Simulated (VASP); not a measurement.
# A VASP study of GaAs (PBE): structure first, properties next

What structure and properties does PBE give GaAs, and how near are they to the measured ones? The steps: full relaxation (PBE), second relaxation, density, ELF and potential (PBE), band structure (PBE), density of states (PBE), vibrations at Γ (PBE), optical spectrum (PBE), band structure (PBE + SOC), bands along the symmetry lines (HSE06) and band structure (TB-mBJ). The start is a cell from a database of measured crystal structures.

Program: VASP 6.6.1. Level of theory: PBE; plane waves and PAW (Ga_d, As), in the first sound run; inputs show where later runs differ. Results are calculated unless marked as measured.

**What experiment says.**

“Investigation of Radiation Effect on Structural and Optical Properties of GaAs under High-Energy Electron Irradiation” (2022, pmc:9457441) reports for GaAs, zincblende, by high-resolution XRD, reciprocal space mapping (commercial semi-insulating (001) wafer, relaxed): lattice constant a (cubic a from (004) reciprocal space maps; peak position was aligned …) 5.653 Å [Peak position aligned to 66.049 deg for all samples, so the value is effectively fixed by …].

For GaAs, zincblende (semi-insulating GaAs(001) reference substrate, 300 K), “Evidence of valence band perturbations in GaAsN/GaAs(001): A combined variable-angle spectroscopic ellipsometry and modulated photoreflectance investigation” (2008, arxiv:0805.2212) gives, by modulated photoreflectance, low-field lineshape fit: band gap (direct gap E0 at Gamma from PR) 1.418 ± 0.005 eV.

### Step 1. Starting point

Before any relaxation, the start is as follows. It takes space group F-43m (No. 216, cubic). The conventional cell has a = 5.654 Å, b = 5.654 Å, c = 5.654 Å, α = 90.00°, β = 90.00°, γ = 90.00°. Nearest to Ga lie 4 As at 2.45 Å. Nearest to As lie 4 Ga at 2.45 Å. Farther neighbours are not listed.

Coordinates:

```cif
data_structure
_symmetry_space_group_name_H-M 'F-43m'
_symmetry_Int_Tables_number 216
_cell_length_a 5.6537
_cell_length_b 5.6537
_cell_length_c 5.6537
_cell_angle_alpha 90.000
_cell_angle_beta 90.000
_cell_angle_gamma 90.000
_cell_volume 180.72
loop_
_atom_site_label
_atom_site_type_symbol
_atom_site_symmetry_multiplicity
_atom_site_Wyckoff_symbol
_atom_site_fract_x
_atom_site_fract_y
_atom_site_fract_z
_atom_site_occupancy
Ga1 Ga 4 a 0.00000 0.00000 0.00000 1
As1 As 4 d 0.25000 0.25000 0.75000 1
```

### Step 2. Full relaxation (PBE)

Properties are meant for the cell that this level of theory prefers, so cell and atoms are relaxed first (ISIF = 3) until forces and stress are small; EDIFFG sets the threshold. PBE, the usual starting point, adds the gradient of the density.

File INCAR:

```
SYSTEM = GaAs
PREC = Accurate
ENCUT = 400
EDIFF = 1E-06
NELM = 100
ISMEAR = 0
SIGMA = 0.05
LREAL = .FALSE.
ALGO = Normal
GGA = PE
NBANDS = 15
LORBIT = 11
LWAVE = .FALSE.
LCHARG = .FALSE.
KPAR = 2
IBRION = 2
NSW = 60
ISIF = 3
EDIFFG = -0.01
```

File POSCAR:

```
GaAs
1.0
    0.0000000000      2.8268500000      2.8268500000
    2.8268500000      0.0000000000      2.8268500000
    2.8268500000      2.8268500000      0.0000000000
Ga As
1 1
Direct
    0.0000000000      0.0000000000      0.0000000000
    0.2500000000      0.2500000000      0.2500000000
```

File KPOINTS:

```
Automatic mesh
0
Gamma
6 6 6
0 0 0
```

The projector-augmented-wave data sets are Ga_d and As (PBE family, release 64).

Run with:

```console
> mpirun -np 2 vasp_std
```

Output:

```text
[banner, memory and clock lines left out]
running    2 mpi-ranks, on    1 nodes
 distrk:  each k-point on    1 cores,    2 groups
 distr:  one band on    1 cores,    1 groups

 POSCAR found type information on POSCAR GaAs
 POSCAR found :  2 types and       2 ions
 LDA part: xc-table for (Slater+PW92), standard interpolation
 POSCAR, INCAR and KPOINTS ok, starting setup
 FFT: planning ... GRIDC
 FFT: planning ... GRID_SOFT
 FFT: planning ... GRID
 WAVECAR not read
 entering main loop
       N       E                     dE             d eps       ncg     rms          rms(c)
DAV:   1     0.732109108736E+02    0.73211E+02   -0.79736E+03   488   0.143E+03
DAV:   2    -0.266612841986E+01   -0.75877E+02   -0.71918E+02   550   0.281E+02
DAV:   3    -0.830305230639E+01   -0.56369E+01   -0.56192E+01   578   0.639E+01
DAV:   4    -0.838867401861E+01   -0.85622E-01   -0.85609E-01   608   0.875E+00
DAV:   5    -0.839009568872E+01   -0.14217E-02   -0.14217E-02   564   0.987E-01    0.291E+00
DAV:   6    -0.824139119138E+01    0.14870E+00   -0.22576E-01   741   0.838E+00    0.176E+00
DAV:   7    -0.822139770908E+01    0.19993E-01   -0.67594E-02   630   0.194E+00    0.568E-01
DAV:   8    -0.822229531592E+01   -0.89761E-03   -0.10829E-02   571   0.126E+00    0.106E-01
DAV:   9    -0.822269521245E+01   -0.39990E-03   -0.99284E-04   571   0.400E-01    0.512E-02
DAV:  10    -0.822276623825E+01   -0.71026E-04   -0.75470E-05   609   0.927E-02    0.279E-02
DAV:  11    -0.822281961662E+01   -0.53378E-04   -0.76147E-05   536   0.694E-02    0.310E-03
DAV:  12    -0.822281987692E+01   -0.26030E-06   -0.12746E-06   530   0.169E-02
   1 F= -.82228199E+01 E0= -.82228199E+01  d E =-.822282E+01
 curvature:   0.00 expect dE= 0.000E+00 dE for cont linesearch  0.000E+00
 trial: gam= 0.00000 g(F)=  0.685E-45 g(S)=  0.612E-01 ort = 0.000E+00 (trialstep = 0.100E+01)
 search vector abs. value=  0.612E-01
 bond charge predicted
       N       E                     dE             d eps       ncg     rms          rms(c)
DAV:   1    -0.888681375365E+01   -0.66399E+00   -0.86479E+00   599   0.570E+01    0.453E+00
DAV:   2    -0.838983496396E+01    0.49698E+00   -0.74250E-01   599   0.156E+01    0.218E+00
DAV:   3    -0.825361502325E+01    0.13622E+00   -0.19183E-01   606   0.783E+00    0.379E-01
DAV:   4    -0.824295774332E+01    0.10657E-01   -0.16440E-02   585   0.198E+00    0.167E-01
DAV:   5    -0.824128836060E+01    0.16694E-02   -0.12091E-03   585   0.446E-01    0.446E-02
DAV:   6    -0.824121205938E+01    0.76301E-04   -0.32321E-04   599   0.334E-01    0.180E-02
DAV:   7    -0.824121867926E+01   -0.66199E-05   -0.32203E-05   578   0.913E-02    0.376E-03
DAV:   8    -0.824121938553E+01   -0.70627E-06   -0.33910E-06   564   0.153E-02
   2 F= -.82412194E+01 E0= -.82410276E+01  d E =-.183995E-01
 trial-energy change:   -0.018400  1 .order   -0.021545   -0.061167    0.018077
 step:   0.7243(harm=  0.7719)  dis= 0.00000  next Energy=    -8.243777 (dE=-0.210E-01)
 bond charge predicted
       N       E                     dE             d eps       ncg     rms          rms(c)
DAV:   1    -0.829410243389E+01   -0.52884E-01   -0.61517E-01   606   0.136E+01    0.129E+00
DAV:   2    -0.825480943467E+01    0.39293E-01   -0.68177E-02   592   0.577E+00    0.585E-01
DAV:   3    -0.824516707771E+01    0.96424E-02   -0.10050E-02   613   0.181E+00    0.136E-01
DAV:   4    -0.824425771502E+01    0.90936E-03   -0.10176E-03   552   0.391E-01    0.459E-02
DAV:   5    -0.824412371056E+01    0.13400E-03   -0.93568E-05   571   0.130E-01    0.811E-03
DAV:   6    -0.824412377352E+01   -0.62953E-07   -0.37180E-06   572   0.175E-02
   3 F= -.82441238E+01 E0= -.82441066E+01  d E =-.213039E-01
 curvature:  -0.37 expect dE=-0.478E-05 dE for cont linesearch -0.478E-05
 trial: gam=-0.01434 g(F)=  0.466E-45 g(S)=  0.130E-04 ort = 0.890E-03 (trialstep = 0.945E+00)
 search vector abs. value=  0.284E-08
 reached required accuracy - stopping structural energy minimisation
```

It took 10 s on 2 MPI ranks of Intel Xeon Platinum 8488C (Sapphire Rapids), shared host; peak memory 0.29 GiB; 20 s of CPU time.

Lines that name or quote the potential files are left out of all logs, and their timing lines are given in words.

Parts of OUTCAR (step 2):

```text
ion  position               nearest neighbor table
   1  0.000  0.000  0.000-   2 2.45   2 2.45   2 2.45   2 2.45
   2  0.250  0.250  0.250-   1 2.45   1 2.45   1 2.45   1 2.45

  LATTYP: Found a face centered cubic cell.
 ALAT       =     5.6537000000

 Subroutine GETGRP returns: Found 24 space group operations
 (whereof 24 operations were pure point group operations)

The static configuration has the point symmetry T_d .

 Found     16 irreducible k-points:

   k-points           NKPTS =     16   k-points in BZ     NKDIM =     16   number of bands    NBANDS=     15

   dimension x,y,z NGX =    28 NGY =   28 NGZ =   28
   dimension x,y,z NGXF=    56 NGYF=   56 NGZF=   56

   ENCUT  =  400.0 eV  29.40 Ry    5.42 a.u.   6.52  6.52  6.52*2*pi/ulx,y,z

   NELECT =      18.0000    total number of electrons

 k-points in reciprocal lattice and weights: Automatic mesh
   0.00000000  0.00000000  0.00000000       0.005
   0.16666667  0.00000000  0.00000000       0.037
   0.33333333  0.00000000  0.00000000       0.037
   0.50000000  0.00000000  0.00000000       0.019
   0.16666667  0.16666667  0.00000000       0.028
   0.33333333  0.16666667  0.00000000       0.111
   0.50000000  0.16666667  0.00000000       0.111
  -0.33333333  0.16666667  0.00000000       0.111
  -0.16666667  0.16666667  0.00000000       0.056
[...]
-0.33333333  0.33333333  0.16666667       0.111
  -0.33333333  0.50000000  0.16666667       0.056

 average (electrostatic) potential at core
       1 -66.7715       2 -50.7090

 E-fermi :   3.5920

 k-point     1 :       0.0000    0.0000    0.0000
  band No.  band energies     occupation
    ...
      5     -11.1694      2.00000
      6      -8.8909      2.00000
      7       3.5045      1.98663
      8       3.5045      1.98663
      9       3.5045      1.98663
     10       3.6645      0.04011
     11       7.2083      0.00000
     12       7.2083      0.00000
     13       7.2083      0.00000
     14      10.9429      0.00000
    ...

 k-point     2 :       0.1667    0.0000    0.0000
  band No.  band energies     occupation
    ...
      5     -11.1691      2.00000
      6      -8.5927      2.00000
      7       0.7983      2.00000
      8       3.1500      2.00000
      9       3.1500      2.00000
     10       4.9360      0.00000
     11       7.7253      0.00000
     12       7.7253      0.00000
     13       8.0361      0.00000
     14      12.2720      0.00000
    ...

 k-point     3 :       0.3333    0.0000    0.0000
  band No.  band energies     occupation
    ...
      5     -11.1676      2.00000
      6      -7.8271      2.00000
      7      -1.7172      2.00000
      8       2.6351      2.00000
      9       2.6351      2.00000
     10       4.5749      0.00000
     11       8.1500      0.00000
     12       8.1500      0.00000
     13      10.5117      0.00000
     14      12.1518      0.00000
    ...

  Total        0.0133784      0.0133784      0.0133784      0.0000000     -0.0000000      0.0000000
  in kB        0.4522886      0.4522886      0.4522886      0.0000000     -0.0000000      0.0000000
  external PRESSURE =       0.4522886 kB  Pullay stress =       0.0000000 kB

  energy-cutoff  :      400.00
  volume of cell :       47.39
      direct lattice vectors                 reciprocal lattice vectors
     0.000000000  2.872258337  2.872258337    -0.174079049  0.174079049  0.174079049
     2.872258337  0.000000000  2.872258337     0.174079049 -0.174079049  0.174079049
     2.872258337  2.872258337  0.000000000     0.174079049  0.174079049 -0.174079049

 POSITION                                       TOTAL-FORCE (eV/Angst)
 -----------------------------------------------------------------------------------
      0.00000      0.00000      0.00000        -0.000000      0.000000     -0.000000
      1.43613      1.43613      1.43613         0.000000     -0.000000      0.000000
 -----------------------------------------------------------------------------------
    total drift:                                0.000003      0.000003      0.000003

  FREE ENERGIE OF THE ION-ELECTRON SYSTEM (eV)
  ---------------------------------------------------
  free  energy   TOTEN  =        -8.2441237735 eV

  energy  without entropy=       -8.2440895084  energy(sigma->0) =       -8.24410664

 reached required accuracy - stopping structural energy minimisation

 total charge
# of ion       s       p       d       tot
------------------------------------------
    1        0.879   0.758   9.986  11.623
    2        1.210   1.570   0.028   2.808
--------------------------------------------------
tot          2.090   2.328  10.014  14.431

[... 3 further parts left out ...]
```

CONTCAR:

```
GaAs
   1.00000000000000
     0.0000000000000000    2.8722583365742445    2.8722583365742445
     2.8722583365742445    0.0000000000000000    2.8722583365742445
     2.8722583365742445    2.8722583365742445    0.0000000000000000
  Ga              As
     1     1
Direct
     0.0000000000000000    0.0000000000000000    0.0000000000000000
     0.2500000000000000    0.2500000000000000    0.2500000000000000
```

The gap is read on the k-mesh alone, so it is an upper bound where the band edges lie off the mesh. The run keeps the 24 symmetry operations of its start, so it cannot find a distortion of lower symmetry.

The steps of the relaxation:

| step | energy less that of the first step (eV) | largest force (eV/Å) | pressure (GPa) | volume (Å³) |
| --- | --- | --- | --- | --- |
| 1 | 0.0000 | 0.0000 | 3.26 | 45.18 |
| 2 | -0.0184 | 0.0000 | -0.90 | 48.25 |
| 3 | -0.0213 | 0.0000 | 0.05 | 47.39 |

| conventional cell, symmetrised | before | after | change |
| --- | --- | --- | --- |
| a (Å) | 5.654 | 5.745 | +1.6 % |
| b (Å) | 5.654 | 5.745 | +1.6 % |
| c (Å) | 5.654 | 5.745 | +1.6 % |
| volume (Å³/atom) | 22.59 | 23.70 | +4.9 % |

Final coordinates:

```xyz
2
Lattice="0.0000 2.8723 2.8723 2.8723 0.0000 2.8723 2.8723 2.8723 0.0000" Properties=species:S:1:pos:R:3 pbc="T T T"
Ga    0.0000    0.0000    0.0000
As    1.4361    1.4361    1.4361
```

This step gave:

```yaml
electrons: 18
bands: 15
irreducible_k_points: 16
symmetry_operations: 24
free_energy_toten: -8.244 eV
fermi_energy: 3.592 eV
pressure: 0.04523 GPa
metallic: no
valence_top_at_k: 0, 0, 0
conduction_bottom_at_k: 0, 0, 0
least_direct_gap_at_k: 0, 0, 0
scf_cycles_over_all_ionic_steps: 26
gap_on_the_k_mesh: 0.1600 eV
least_direct_gap_on_the_k_mesh: 0.1600 eV
```

It ends with forces that vanish by symmetry and a pressure of 0.05 GPa. The volume lies +4.9 % from that of the database's start.

### Step 3. Second relaxation

The basis stayed that of the start cell while the cell moved. A rerun from the cell reached resets it; the error of the finite cutoff stays.

INCAR is that of step 2.

File POSCAR:

```
GaAs
1.0
    0.0000000000      2.8722583366      2.8722583366
    2.8722583366      0.0000000000      2.8722583366
    2.8722583366      2.8722583366      0.0000000000
Ga As
1 1
Direct
    0.0000000000      0.0000000000      0.0000000000
    0.2500000000      0.2500000000      0.2500000000
```

KPOINTS is that of step 2.

Run with:

```console
> mpirun -np 2 vasp_std
```

Output:

```text
[... set-up lines as in an earlier step ...]
 entering main loop
       N       E                     dE             d eps       ncg     rms          rms(c)
DAV:   1     0.680037164006E+02    0.68004E+02   -0.78453E+03   496   0.140E+03
DAV:   2    -0.341999140291E+01   -0.71424E+02   -0.68567E+02   543   0.260E+02
DAV:   3    -0.832909964713E+01   -0.49091E+01   -0.48936E+01   564   0.596E+01
DAV:   4    -0.840362224746E+01   -0.74523E-01   -0.74510E-01   636   0.843E+00
DAV:   5    -0.840470410188E+01   -0.10819E-02   -0.10818E-02   592   0.819E-01    0.277E+00
DAV:   6    -0.826242964931E+01    0.14227E+00   -0.22634E-01   733   0.798E+00    0.166E+00
DAV:   7    -0.824533216290E+01    0.17097E-01   -0.61473E-02   602   0.178E+00    0.562E-01
DAV:   8    -0.824630434796E+01   -0.97219E-03   -0.10244E-02   578   0.121E+00    0.927E-02
DAV:   9    -0.824671439600E+01   -0.41005E-03   -0.99173E-04   578   0.417E-01    0.538E-02
DAV:  10    -0.824678650473E+01   -0.72109E-04   -0.72205E-05   614   0.808E-02    0.294E-02
DAV:  11    -0.824684377224E+01   -0.57268E-04   -0.83938E-05   529   0.708E-02    0.379E-03
DAV:  12    -0.824684409972E+01   -0.32748E-06   -0.13414E-06   546   0.157E-02
   1 F= -.82468441E+01 E0= -.82468269E+01  d E =-.824684E+01
 curvature:   0.00 expect dE= 0.000E+00 dE for cont linesearch  0.000E+00
 trial: gam= 0.00000 g(F)=  0.297E-45 g(S)=  0.920E-05 ort = 0.000E+00 (trialstep = 0.100E+01)
 search vector abs. value=  0.920E-05
 reached required accuracy - stopping structural energy minimisation
```

Wall time 4.4 s (2 MPI ranks); peak memory 0.28 GiB; 7.5 s of CPU time.

From OUTCAR (step 3):

```text
  LATTYP: Found a face centered cubic cell.
 ALAT       =     5.7445166732

The static configuration has the point symmetry T_d .

 Found     16 irreducible k-points:

   ENCUT  =  400.0 eV  29.40 Ry    5.42 a.u.   6.62  6.62  6.62*2*pi/ulx,y,z

   NELECT =      18.0000    total number of electrons

 E-fermi :   3.5916

 k-point     1 :       0.0000    0.0000    0.0000
  band No.  band energies     occupation
    ...
      5     -11.1706      2.00000
      6      -8.8912      2.00000
      7       3.5042      1.98656
      8       3.5042      1.98656
      9       3.5042      1.98656
     10       3.6641      0.04032
     11       7.2084      0.00000
     12       7.2084      0.00000
     13       7.2084      0.00000
     14      10.9409      0.00000
    ...

 k-point     2 :       0.1667    0.0000    0.0000
  band No.  band energies     occupation
    ...
      5     -11.1708      2.00000
      6      -8.5931      2.00000
      7       0.7980      2.00000
      8       3.1497      2.00000
      9       3.1497      2.00000
     10       4.9357      0.00000
     11       7.7254      0.00000
     12       7.7254      0.00000
     13       8.0355      0.00000
     14      12.2704      0.00000
    ...

  Total       -0.0112761     -0.0112761     -0.0112761     -0.0000000     -0.0000000      0.0000000
  in kB       -0.3812126     -0.3812126     -0.3812126     -0.0000000     -0.0000000      0.0000000
  external PRESSURE =      -0.3812126 kB  Pullay stress =       0.0000000 kB

 POSITION                                       TOTAL-FORCE (eV/Angst)
 -----------------------------------------------------------------------------------
      0.00000      0.00000      0.00000         0.000000      0.000000      0.000000
      1.43613      1.43613      1.43613        -0.000000     -0.000000     -0.000000
 -----------------------------------------------------------------------------------
    total drift:                                0.000003      0.000003      0.000003

  FREE ENERGIE OF THE ION-ELECTRON SYSTEM (eV)
  ---------------------------------------------------
  free  energy   TOTEN  =        -8.2468440997 eV

  energy  without entropy=       -8.2468096830  energy(sigma->0) =       -8.24682689

 total charge
# of ion       s       p       d       tot
------------------------------------------
    1        0.879   0.758   9.986  11.623
    2        1.210   1.570   0.028   2.808
--------------------------------------------------
tot          2.089   2.328  10.014  14.431

[... 6 parts as in an earlier step ...]

[... 6 further parts left out ...]
```

CONTCAR:

```
GaAs
   1.00000000000000
     0.0000000000000000    2.8722583365999999    2.8722583365999999
     2.8722583365999999    0.0000000000000000    2.8722583365999999
     2.8722583365999999    2.8722583365999999    0.0000000000000000
  Ga              As
     1     1
Direct
     0.0000000000000000    0.0000000000000000    0.0000000000000000
     0.2500000000000000    0.2500000000000000    0.2500000000000000
```

Little changed from the start: no atom moved by 0.005 Å and no cell edge by 0.1 %.

Numbers from this step:

| Item | Value |
| --- | --- |
| free energy (TOTEN) | -8.247 eV |
| pressure | -0.03812 GPa |
| SCF cycles over all ionic steps | 12 |
| gap on the k-mesh | 0.1599 eV |
| least direct gap on the k-mesh | 0.1599 eV |

It ends with forces that vanish by symmetry and a pressure of -0.04 GPa. The volume moved by under 0.01 %: the run met its threshold at the first step.

(Continued in part 2 of 6.)

[Lines on the potential files, build, host, timing and source positions are cut from VASP's logs without a mark.]

[Logs are printed without paths, hosts, clocks, repeated set-up lines and the standing remarks that a program may print on its own settings, such as how far it seeks lower states.]

[Hosts, paths, dates, database ids (printed as entryN), source tags and the programs' standing remarks are cut or masked in the printed files.]

[A measured line is paired with the nearest computed mode of its activity, which favours agreement.]

[In band tables of VASP the shares of atoms and orbitals are scaled to a sum of 1 inside the atoms' spheres.]
